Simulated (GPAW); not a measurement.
A run of GPAW 26.7.0 is set up as follows.

Contents of run.py:

```python
from ase import Atoms
from ase.filters import FrechetCellFilter
from ase.io import write
from ase.optimize import BFGS
from ase.units import GPa
from gpaw import GPAW, PW, setup_paths

setup_paths.insert(0, '.')

atoms = Atoms(['Sb'],
              cell=[[-1.5765401831, 1.5765401831, 2.7119384313],
                    [1.5765401831, -1.5765401831, 2.7119384313],
                    [1.5765401831, 1.5765401831, -2.7119384313]],
              scaled_positions=[[0.0, 0.0, 0.0]],
              pbc=True)

calc = GPAW(mode=PW(600),
            xc='PBEsol',
            kpts={'size': (9, 9, 9), 'gamma': True},
            occupations={'name': 'fermi-dirac', 'width': 0.05},
            nbands=15,
            convergence={'density': 1e-05, 'forces': 0.0001},
            maxiter=150,
            txt='gpaw.txt')
atoms.calc = calc
opt = BFGS(FrechetCellFilter(atoms, scalar_pressure=30 * GPa), trajectory='relax.traj', logfile='-')
done = opt.run(fmax=0.02, steps=60)
calc.write('gs.gpw')
write('result.traj', atoms)
print('Converged:', done)
print('Cell:', atoms.cell.cellpar().round(4))
print('Volume:', round(atoms.get_volume(), 4))
print(atoms.get_scaled_positions().round(5))
```

Potentials or basis: PAW data sets generated in the run's folder for this functional, pw.

Launch:

```sh
$ gpaw-setup -f PBEsol Sb
$ OMP_NUM_THREADS=1 python run.py
```

Predict the band gap on the k mesh.

none (metal or under the smearing width).

Estimate the relaxed cell.

a = 3.154 Å, b = 3.154 Å, c = 3.154 Å, α = 124.86°, β = 124.86°, γ = 81.77°.

What does it give for the space group after relaxing (to 0.05 Å)?

I4/mmm (No. 139).

Final structure:
```xyz
1
Lattice="-1.4598 1.4598 2.3844 1.4598 -1.4598 2.3844 1.4598 1.4598 -2.3844" Properties=species:S:1:pos:R:3 pbc="T T T"
Sb    0.0000    0.0000    0.0000
```

Caveat: the real-space grid changes only in steps as the cell moves. The run has no spin-orbit coupling, so splittings on Sb are missing.

Run time: the PBEsol cell relaxation behind this needed 74 s of wall time on one thread of Arm Neoverse V2. The host was shared with other jobs.
